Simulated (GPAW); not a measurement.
# InAs in GPAW: the effect of functional

InAs:

```xyz
4
Lattice="4.3114 0.0000 0.0000 -2.1557 3.7338 0.0000 0.0000 0.0000 7.0888" Properties=species:S:1:pos:R:3 pbc="T T T"
In    0.0000    2.4892    0.0042
In    2.1557    1.2446    3.5486
As    0.0000    2.4892    2.6577
As    2.1557    1.2446    6.2021
```

Measurements of this composition are mostly on another form, of space group No. 216.

Alike in all runs:

- Program: GPAW 26.7.0
- Task: band structure
- Potentials or basis: GPAW PAW data sets (gpaw-data 1.2.1)
- Cutoff: 600 eV
- Basis: pw
- k mesh: 5 × 5 × 3
- Occupations: fermi-dirac, width 0.05 eV
- Spin: no spin polarisation

```tsv
functional	pressure (GPa)	largest force (eV/Å)
SCAN	?	?
TPSS	1.0	0.01
r2SCAN	-0.2	0.01
```

Q: What does the run with functional SCAN give?

A: Pressure -0.6 GPa; largest force 0.03 eV/Å.

Caveats: the PAW data sets were made with another functional, which shifts forces and pressure a little.

Runs at the PBE level aren't shown here.

Wall times with 4 atoms in the input: SCAN band structure, 3.1 min; TPSS band structure, 3.3 min; r2SCAN band structure, 3.4 min. They ran on one thread of Intel Xeon 6975P-C (Granite Rapids). This isn't a like-for-like benchmark. The hosts were shared with other jobs, which can slow a run.
